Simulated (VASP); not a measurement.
Write the native input for VASP 6.6.1 that does the following.

| Property | Result |
| --- | --- |
| Task | relaxation of cell and atoms |
| Functional | revPBE |
| Potentials or basis | VASP PAW PBE potentials, release 64 (Ba_sv, O) |
| Cutoff | 600 eV |
| k mesh | 10 × 10 × 10 |
| Occupations | fermi-dirac, width 0.05 eV |
| Spin | no spin polarisation |
| Further INCAR settings | ALGO = Normal; EDIFF = 1e-06; IBRION = 2; EDIFFG = -0.02; NSW = 40; ISIF = 3 |

The structure of BaO2 lies in POSCAR:

```
BaO2
1.0
   -1.9008000000      1.9008000000      3.3893000000
    1.9008000000     -1.9008000000      3.3893000000
    1.9008000000      1.9008000000     -3.3893000000
Ba O
1 2
Direct
    0.0000000000      0.0000000000      0.0000000000
    0.6093000000      0.6093000000      0.0000000000
    0.3907000000      0.3907000000      0.0000000000
```

These files were run (other wordings do the same):

INCAR

```
  ALGO = Normal
  EDIFF = 1E-6
  EDIFFG = -0.02
  ENCUT = 600
  GGA = RE
  IBRION = 2
  ISIF = 3
  ISMEAR = -1
  LASPH = T
  LCHARG = F
  LREAL = F
  LWAVE = F
  NELM = 80
  NSW = 40
  PREC = Accurate
  SIGMA = 0.05
```

KPOINTS

```
k-points
0
Gamma
  10 10 10
```

Potentials or basis: VASP PAW PBE potentials, release 64 (Ba_sv, O).

The run is started by

```console
$ cat potpaw_PBE.64/Ba_sv/POTCAR potpaw_PBE.64/O/POTCAR > POTCAR
$ mpirun -np 1 vasp_std > vasp.out
```

It gave:

| Item | Value |
| --- | --- |
| Relaxed volume | 17.98 Å³/atom |
| Relaxed cell | a = 4.497 Å, b = 4.497 Å, c = 4.497 Å, α = 128.68°, β = 128.68°, γ = 75.53° |
| Space group after relaxing (to 0.05 Å) | I4/mmm (No. 139) |
| Energy gained by relaxing | 34.7 meV/atom |
| Ionic steps | 10 |
| Pressure after relaxing | 0.1 GPa |
| Band gap on the k mesh | 2.41 eV, direct |

Caveat: the PAW data sets were made with another functional, which shifts forces and pressure a little; spin-orbit coupling is left out, which moves the levels of the heavy elements; the volume moved by +10 % from the deposited cell, more than functionals usually miss.

Wall time 8.8 min on 1 thread of Intel(R) Xeon(R) 6975P-C (Granite Rapids), on a shared host, peak memory 0.24 GiB.
